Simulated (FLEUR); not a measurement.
# SbAs (R-3m) in FLEUR: band structure with revPBE

Aim: the band structure of SbAs with revPBE.

All numbers are computed with FLEUR MaX-R8.1 (later development tree); they aren't measurements. Logs are shortened: lines on timing, memory, paths and dates and some standing lists are left out, and cuts for length are marked.

## (1) Starting point

Symmetry: R-3m, No. 166, trigonal system. Conventional cell: a = 4.025 Å, b = 4.025 Å, c = 10.837 Å, α = 90.00°, β = 90.00°, γ = 120.00°. Around Sb (site symmetry -3m) lie 6 As at 2.94 Å. Around As (site symmetry -3m) lie 6 Sb at 2.94 Å.

Measurements of this composition are mostly on another form, of space group No. 160.

## (2) Band structure, revPBE

Input file inp.xml:

```xml
<?xml version="1.0" encoding="UTF-8" standalone="no"?>
<fleurInput fleurInputVersion="0.39">
   <comment>
      SbAs                                                                                                
   </comment>
   <calculationSetup>
      <cutoffs Kmax="3.8" Gmax="11.8" GmaxXC="11.8" numbands="0"/>
      <scfLoop itmax="60" minDistance="0.00001" maxIterBroyd="15" imix="Anderson" alpha="0.05" precondParam="0.0" spinf="2.0" sdNocoIR="T"/>
      <coreElectrons ctail="T" frcor="F" kcrel="0" coretail_lmax="0"/>
      <xcFunctional name="rpbe" relativisticCorrections="F"/>
      <magnetism jspins="1"/>
      <soc l_soc="F" theta="0.0" phi="0.0" spav="F"/>
      <expertModes spex="0" secvar="F"/>
      <geometryOptimization l_f="F" forcealpha="1.0" forcemix="BFGS" epsdisp="0.00001" epsforce="0.00001"/>
      <ldaU l_linMix="F" mixParam="0.05" spinf="1.0"/>
   </calculationSetup>
   <cell>
      <bzIntegration valenceElectrons="42.0" mode="gauss" fermiSmearingEnergy="0.00367493">
         <kPointListSelection listName="default-1"/>
         <!-- k-points included here -->
         <xi:include xmlns:xi="http://www.w3.org/2001/XInclude" href="kpts.xml"> </xi:include>
      </bzIntegration>
      <!-- symmetry operations included here -->
      <xi:include xmlns:xi="http://www.w3.org/2001/XInclude" href="sym.xml"> </xi:include>
      <bulkLattice scale="1.0">
         <bravaisMatrix>
[... 33 lines left out ...]
         <energyParameters s="4" p="4" d="3" f="4"/>
         <lo type="SCLO" l="1" n="3" eDeriv="0"/>
         <lo type="SCLO" l="1" n="3" eDeriv="1"/>
         <lo type="HELO" l="2" n="4" eDeriv="0"/>
         <lo type="HELO" l="2" n="4" eDeriv="1"/>
         <lo type="SCLO" l="0" n="4" eDeriv="2"/>
         <lo type="SCLO" l="3" n="4" eDeriv="2"/>
      </species>
   </atomSpecies>
   <atomGroups>
      <atomGroup species="Antimony (Sb)">
         <relPos label="                   1">1.000/2.000 1.000/2.000 1.000/2.000</relPos>
         <force calculate="T" relaxXYZ="TTT"/>
      </atomGroup>
      <atomGroup species="Arsenic (As)">
         <relPos label="                   2">.0000000000 .0000000000 .0000000000</relPos>
         <force calculate="T" relaxXYZ="TTT"/>
      </atomGroup>
   </atomGroups>
   <output dos="F" band="F" slice="F">
      <checks vchk="F" cdinf="F"/>
      <bandDOS minEnergy="-.5*Htr" maxEnergy="0.5*Htr" sigma="0.015" storeEVData="T"/>
      <vacuumDOS vacdos="F" integ="F" star="F" nstars="0" locx1="0.0" locy1="0.0" locx2="0.0" locy2="0.0" nstm="0" tworkf="0.0"/>
      <unfoldingBand unfoldBand="F" supercellX="1" supercellY="1" supercellZ="1"/>
      <plotting iplot="0" polar="F">
         <plot TwoD="T" vec1="  1.0  0.0  0.0" vec2="  0.0  1.0  0.0" vec3="  0.0  0.0  1.0" zero="  0.0  0.0  0.0" file="plot"/>
      </plotting>
      <chargeDensitySlicing numkpt="0" minEigenval="0.0" maxEigenval="0.0" nnne="0" pallst="F"/>
      <specialOutput eonly="F"/>
      <moessbauerParams electricFieldGradient="T" isomerShift="T" coreHyperfine="T" valenceHyperfine="T"/>
      <magneticCircularDichroism mcd="F" energyLo="-10.0" energyUp="0.0"/>
   </output>
  <!-- We include the file relax.xml here to enable relaxations (see documentation) -->
  <xi:include xmlns:xi="http://www.w3.org/2001/XInclude" href="relax.xml"> <xi:fallback/> </xi:include>
</fleurInput>
```

Input file crystal.txt:

```
SbAs
&input cartesian=F /
2.0127500000  1.1620617543  3.6123333333
-2.0127500000  1.1620617543  3.6123333333
0.0000000000  -2.3241235086  3.6123333333
1.8897261246
1.0 1.0 1.0

2
51 0.5000000000  0.5000000000  0.5000000000
33 0.0000000000  0.0000000000  0.0000000000

&kpt div1=8 div2=8 div3=8 gamma=T /
```

Input file inp.xml (bands):

```
<?xml version="1.0" encoding="UTF-8" standalone="no"?>
<fleurInput fleurInputVersion="0.39">
   <comment>
      SbAs                                                                                                
   </comment>
   <calculationSetup>
      <cutoffs Kmax="3.8" Gmax="11.8" GmaxXC="11.8" numbands="0"/>
      <scfLoop itmax="60" minDistance="0.00001" maxIterBroyd="15" imix="Anderson" alpha="0.05" precondParam="0.0" spinf="2.0" sdNocoIR="T"/>
      <coreElectrons ctail="T" frcor="F" kcrel="0" coretail_lmax="0"/>
      <xcFunctional name="rpbe" relativisticCorrections="F"/>
      <magnetism jspins="1"/>
      <soc l_soc="F" theta="0.0" phi="0.0" spav="F"/>
      <expertModes spex="0" secvar="F"/>
      <geometryOptimization l_f="F" forcealpha="1.0" forcemix="BFGS" epsdisp="0.00001" epsforce="0.00001"/>
      <ldaU l_linMix="F" mixParam="0.05" spinf="1.0"/>
   </calculationSetup>
   <cell>
      <bzIntegration valenceElectrons="42.0" mode="gauss" fermiSmearingEnergy="0.00367493">
         <kPointListSelection listName="path-1"/>
         <!-- k-points included here -->
         <xi:include xmlns:xi="http://www.w3.org/2001/XInclude" href="kpts.xml"> </xi:include>
      </bzIntegration>
      <!-- symmetry operations included here -->
      <xi:include xmlns:xi="http://www.w3.org/2001/XInclude" href="sym.xml"> </xi:include>
      <bulkLattice scale="1.0">
         <bravaisMatrix>
[... 32 lines left out ...]
         </electronConfig>
         <energyParameters s="4" p="4" d="3" f="4"/>
         <lo type="SCLO" l="1" n="3" eDeriv="0"/>
         <lo type="SCLO" l="1" n="3" eDeriv="1"/>
         <lo type="HELO" l="2" n="4" eDeriv="0"/>
         <lo type="HELO" l="2" n="4" eDeriv="1"/>
         <lo type="SCLO" l="0" n="4" eDeriv="2"/>
         <lo type="SCLO" l="3" n="4" eDeriv="2"/>
      </species>
   </atomSpecies>
   <atomGroups>
      <atomGroup species="Antimony (Sb)">
         <relPos label="                   1">1.000/2.000 1.000/2.000 1.000/2.000</relPos>
         <force calculate="T" relaxXYZ="TTT"/>
      </atomGroup>
      <atomGroup species="Arsenic (As)">
         <relPos label="                   2">.0000000000 .0000000000 .0000000000</relPos>
         <force calculate="T" relaxXYZ="TTT"/>
      </atomGroup>
   </atomGroups>
   <output dos="F" band="T" slice="F">
      <checks vchk="F" cdinf="F"/>
      <bandDOS minEnergy="-.5*Htr" maxEnergy="0.5*Htr" sigma="0.015" storeEVData="T"/>
      <vacuumDOS vacdos="F" integ="F" star="F" nstars="0" locx1="0.0" locy1="0.0" locx2="0.0" locy2="0.0" nstm="0" tworkf="0.0"/>
      <unfoldingBand unfoldBand="F" supercellX="1" supercellY="1" supercellZ="1"/>
      <plotting iplot="0" polar="F">
         <plot TwoD="T" vec1="  1.0  0.0  0.0" vec2="  0.0  1.0  0.0" vec3="  0.0  0.0  1.0" zero="  0.0  0.0  0.0" file="plot"/>
      </plotting>
      <chargeDensitySlicing numkpt="0" minEigenval="0.0" maxEigenval="0.0" nnne="0" pallst="F"/>
      <specialOutput eonly="F"/>
      <moessbauerParams electricFieldGradient="T" isomerShift="T" coreHyperfine="T" valenceHyperfine="T"/>
      <magneticCircularDichroism mcd="F" energyLo="-10.0" energyUp="0.0"/>
   </output>
  <!-- We include the file relax.xml here to enable relaxations (see documentation) -->
  <xi:include xmlns:xi="http://www.w3.org/2001/XInclude" href="relax.xml"> <xi:fallback/> </xi:include>
</fleurInput>
```

Potentials or basis: all-electron, FLAPW.

Run with:

```console
> inpgen -f crystal.txt -profile fastHighL
> # inp.xml edited to the form shown
> fleur_MPI
> fleur_MPI   # second run, on inp.xml (bands)
```

The program printed:

```text
Welcome to FLEUR        (www.flapw.de)
      MaX-Release 8.1          (www.max-centre.eu)

 ========== k-point set info ==========
 Selected k-point list: default-1
 k-point list type: mesh
 8 x 8 x 8
 Number of k points: 65

 ------------Calculation Setup---------------------------
 Number of MPI-tasks      :            1
 Number of PE/node        :            1
 Number of OMP-threads    :            1
 Most efficient MPI parallelization for:
           1           5          13          65
 Additional eigenvalue parallelization possible
 Number of basis functions:          414
 Approximate size of matrices (H+S) per k-point:         0.003 GB
 --------------------------------------------------------
 Iteration:     1   Distance:       5.06598044 me/bohr^3
 Iteration:     2   Distance:       4.64830305 me/bohr^3
 Iteration:     3   Distance:       2.45317801 me/bohr^3
 Iteration:     4   Distance:       1.12072345 me/bohr^3
 Iteration:     5   Distance:       0.74869016 me/bohr^3
 Iteration:     6   Distance:       0.09887229 me/bohr^3
 Iteration:     7   Distance:       0.09000901 me/bohr^3
 Iteration:     8   Distance:       0.02410559 me/bohr^3
 Iteration:     9   Distance:       0.02156342 me/bohr^3
 Iteration:    10   Distance:       0.00470681 me/bohr^3
 Iteration:    11   Distance:       0.00265391 me/bohr^3
 Iteration:    12   Distance:       0.00082035 me/bohr^3
 Iteration:    13   Distance:       0.00016758 me/bohr^3
 Iteration:    14   Distance:       0.00007820 me/bohr^3
 Iteration:    15   Distance:       0.00001574 me/bohr^3
 Iteration:    16   Distance:       0.00001492 me/bohr^3
 Iteration:    17   Distance:       0.00000334 me/bohr^3

 ********************************************************************
 Run finished successfully
 Stop message:
   all done
 ********************************************************************
```

It took 81 s on 1 thread of Arm Neoverse V1, shared host; peak memory 0.09 GiB.

Results:

```
Free energy                                           : -237964.6755 eV
Band gap along the path                               : none (metal or under the smearing width)
Valence electrons inside the program's atomic spheres : Sb 19.00; As 19.61 (radii Sb 2.65, As 2.5 bohr)
```

Levels at the corners of the path, in eV from the Fermi level:
```csv
point,band 19,band 20,band 21,band 22,band 23,band 24
Γ,-2.48,-1.30,-1.30,3.54,3.54,3.99
L,-1.29,-0.87,-0.81,-0.11,-0.05,0.46
B1,-5.09,-5.03,-0.09,0.30,5.46,5.70
B,-5.09,-5.03,-0.09,0.30,5.46,5.70
Z,-0.51,-0.51,0.32,0.32,0.46,1.26
Γ,-2.48,-1.30,-1.30,3.54,3.54,3.99
X,-5.41,-3.39,-2.80,3.03,3.29,5.28
Q,-5.41,-3.39,-2.80,3.03,3.29,5.28
F,-5.96,-4.09,-3.33,2.52,5.32,5.58
P1,-5.56,-2.86,-2.84,3.52,3.74,4.36
Z,-0.51,-0.51,0.32,0.32,0.46,1.26
L,-1.29,-0.87,-0.81,-0.11,-0.05,0.46
P,-5.56,-2.86,-2.84,3.52,3.74,4.36
```

Core levels (eV from the Fermi level):
| atom | levels |
| --- | --- |
| 1 Sb | 1s1/2 -30282.8, 2s1/2 -4603.4, 2p1/2 -4305.9, 2p3/2 -4054.1, 3s1/2 -899.3, 3p1/2 -777.8, 3p3/2 -731.4, 4s1/2 -144.6, 3d3/2 -517.0, 3d5/2 -507.4 |
| 2 As | 1s1/2 -11712.1, 2s1/2 -1481.5, 2p1/2 -1322.9, 2p3/2 -1286.3, 3s1/2 -185.4 |

Caveat: with Gaussian smearing the program prints no entropy term, so the energy of a metal isn't a free energy; spin-orbit coupling is left out, which moves the levels of the heavy elements.
